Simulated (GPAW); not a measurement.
Runs of GPAW 26.7.0 on TiO2. It takes space group P4_2/mnm (No. 136, tetragonal). Conventional cell: a = 4.600 Å, b = 4.600 Å, c = 2.959 Å, α = 90.00°, β = 90.00°, γ = 90.00°. Ti (site symmetry mmm) is surrounded by 6 O at 1.95 to 1.98 Å. Around O (site symmetry m2m) lie 3 Ti at 1.95 to 1.98 Å. The cell is a database's computed one.

```csv
task,level,potentials or basis,cell,k mesh,band path,band points,eigensolver,optimizer,fmax,gap on the mesh (eV),pressure (GPa),largest force (eV/Å)
band structure,revPBE,"the program's PAW data sets (release 1.2.1) made for this functional, pw",as given,6 × 6 × 9,"GXMGZRAZ,XR,MA",80,-,-,-,(b),9.2,(a)
band structure,BLYP,"PAW data sets generated in the run's folder for this functional, pw",as given,4 × 4 × 6,"GXMGZRAZ,XR,MA",80,davidson,-,-,1.88,10.6,0.08
relaxation of cell and atoms,RPBE+D4,"the program's PAW data sets (release 1.2.1) made for this functional, pw",relaxed,4 × 4 × 6,-,-,-,BFGS,0.01 eV/Å,1.89,0.0,0.01
band structure,BLYP,"PAW data sets generated in the run's folder for this functional, pw",as given,6 × 6 × 9,"GXMGZRAZ,XR,MA",100,davidson,-,-,1.88,10.6,0.08
band structure,LDA,"the program's PAW data sets (release 1.2.1) made for this functional, pw",as given,4 × 4 × 6,"GXMGZRAZ,XR,MA",60,-,-,-,1.79,-7.9,0.10
```

Alike in all rows: no spin polarisation; cutoff (eV) 800; smearing fermi-dirac 0.05 eV.

Task: Estimate the missing entries.

Result: (a) 0.06; (b) 1.90.

Caveats: the real-space grid changes only in steps as the cell moves (some runs).

A k mesh can miss the band edges.

Runs at the PBE level aren't shown here.

Wall-clock times with 6 atoms in the input: LDA band structure, 74 s; RPBE+D4 cell relaxation, 2.1 min; BLYP band structure (2 runs), 2.1 to 2.4 min each; revPBE band structure, 2.3 min. They ran on one thread of Intel Xeon 6975P-C (Granite Rapids) or Intel Xeon Platinum 8488C (Sapphire Rapids). The times give a sense of scale, and aren't a controlled comparison. The hosts were shared with other jobs, which can slow a run.
